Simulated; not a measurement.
# A run on Ni$_{3}$Sn that went wrong

Someone meant to compute Ni$_{3}$Sn with PBE, plane waves and PAW and wrote this input.

```yaml
crystal:
  lattice:
    - [0.0, 2.99, 2.99]
    - [2.99, 0.0, 2.99]
    - [2.99, 2.99, 0.0]
  atoms:
    - { symbol: Ni, position: [0.5, 0.5, 0.5] }
    - { symbol: Ni, position: [0.25, 0.25, 0.25] }
    - { symbol: Ni, position: [0.75, 0.75, 0.75] }
    - { symbol: Sn, position: [0.0, 0.0, 0.0] }
basis:
  ecutwfc: 420
kpoints:
  mp_grid: { grid: [12, 12, 12] }
hamiltonian:
  xc: pbe
  hubbard: { sites: [{ species: Fe, l: d, u_eff: 4.0 }] }
scf:
  occupations: { method: gaussian, width: 0.1 }
output:
  forces: true
  stress: true
  eigenvalues: true
```

Command:

```bash
dft run input.yaml --threads 1 --pin off --max-ram 2560MiB --backend cpu --events-out ev --progress --plain --runs-dir out
```

Output, shortened:

```text
Error: inconsistent input (hamiltonian.hubbard.sites[].species, crystal.atoms): hamiltonian.hubbard: Fe is not a species of this cell
```

Question: Which fault does the input hold?
A. A relaxation cut at too few steps
B. A charge on a gapped cell under fixed occupations
C. No spin polarisation on a magnet
D. One k-point for a metal
E. A Hubbard U on a species that isn't in the cell

Answer: E. The entry names no atom of the cell. The cure is the entry removed.

The change to the input:

```diff
 hamiltonian:
-  hubbard: { sites: [{ species: Fe, l: d, u_eff: 4.0 }] }
```

The mended run converges, with a pressure of -3.26 GPa, no gap.

Time of the mended run: 11 s on 1 thread of Arm Neoverse V1, with other jobs on the host, peak memory 0.41 GiB.